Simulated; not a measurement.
Level of theory: DFT PBE, scalar-relativistic, plane waves, PAW. Settings: cutoff 420 eV, Γ-centred meshes spaced at most about 0.3 Å⁻¹ (2π included), Gaussian smearing. No spin polarisation.

All energies are static (0 K, no zero-point motion).

Compare these two cells of Ba2ZnP2, each relaxed at this level.

A.

Space group P4_2/mcm (No. 132). a = 6.712 Å, b = 6.712 Å, c = 6.464 Å, α = 90.00°, β = 90.00°, γ = 90.00°
```tsv
atom	site	symmetry	x	y	z
Ba	4j	m.2m	0.7819	0.7819	0.5000
Zn	2d	-42m	0.5000	0.5000	0.7500
P	4i	m.2m	0.2948	0.2948	0.0000
```

B.

Space group Ibam (No. 72). a = 6.801 Å, b = 13.213 Å, c = 6.420 Å, α = 90.00°, β = 90.00°, γ = 90.00°
```json
{"atom": "Ba", "site": "8j", "symmetry": "..m", "x": "0.6940", "y": "0.8607", "z": "0.5000"}
{"atom": "Zn", "site": "4a", "symmetry": "222", "x": "0.0000", "y": "0.0000", "z": "0.2500"}
{"atom": "P", "site": "8j", "symmetry": "..m", "x": "0.6992", "y": "0.6056", "z": "0.5000"}
```

Question: Which form is favoured at zero pressure, and by what margin per atom?

Answer: B is lower, by 54 meV/atom. A has space group P4_2/mcm (No. 132), 29.1 Å³/atom and a gap of 0.47 eV on its mesh; B has space group Ibam (No. 72), 28.8 Å³/atom and a gap of 0.74 eV. Counting P atoms around Ba and Zn (those within 1.25 times the shortest such distance or 1.15 times the sum of covalent radii), A and B both have Ba 6, Zn 4. Origin: A, invented; B, reached from a cell as deposited in COD.

Kohn–Sham gaps at this level usually fall short of measured ones. Cells relaxed within their symmetry can be saddle points.
